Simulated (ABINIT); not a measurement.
The system is SrCd.

```xyz
2
Lattice="4.0030 0.0000 0.0000 0.0000 4.0030 0.0000 0.0000 0.0000 4.0030" Properties=species:S:1:pos:R:3 pbc="T T T"
Cd    0.0000    0.0000    0.0000
Sr    2.0015    2.0015    2.0015
```

```yaml
Program: ABINIT 10.8.3 (patched build)
Task: single point
Functional: PBE
Potentials_or_basis: JTH PAW PBE v2.0
Cutoff: 599 eV
k_mesh: 7 × 7 × 7
Occupations: fermi-dirac, width 0.05 eV
Spin: no spin polarisation
```

On this cell: pressure 1.5 GPa; largest force zero by symmetry; band gap on the k mesh none (metal or under the smearing width).

The same run follows on a disturbed copy (atoms moved at random, drawn with an rms of 0.05 Å):

```xyz
2
Lattice="4.0030 0.0000 0.0000 0.0000 4.0030 0.0000 0.0000 0.0000 4.0030" Properties=species:S:1:pos:R:3 pbc="T T T"
Cd   -0.0539    0.0052    0.0621
Sr    2.0654    2.0036    1.9645
```

**Question.** What changes?

**Answer.** The energy (extrapolated to zero smearing) moves by +12.1 meV/atom; pressure 1.7 GPa; largest force 0.318 eV/Å; band gap on the k mesh none (metal or under the smearing width).

Forces on the atoms (eV/Å):
```
Cd   0.243 -0.006 -0.205
Sr  -0.243  0.006  0.205
```

Stress tensor (GPa, compression positive):
```
 1.66 -0.01 -0.20
-0.01  1.79  0.00
-0.20  0.00  1.69
```

Run times: of two timed runs behind this (PBE single point; inputs of 2 atoms), the shorter took 25 s of wall time and the longer 3 min, on one thread of Intel Xeon Platinum 8488C (Sapphire Rapids). Launch command: `abinit run.abi > log 2>&1`. The hosts were shared with other jobs.
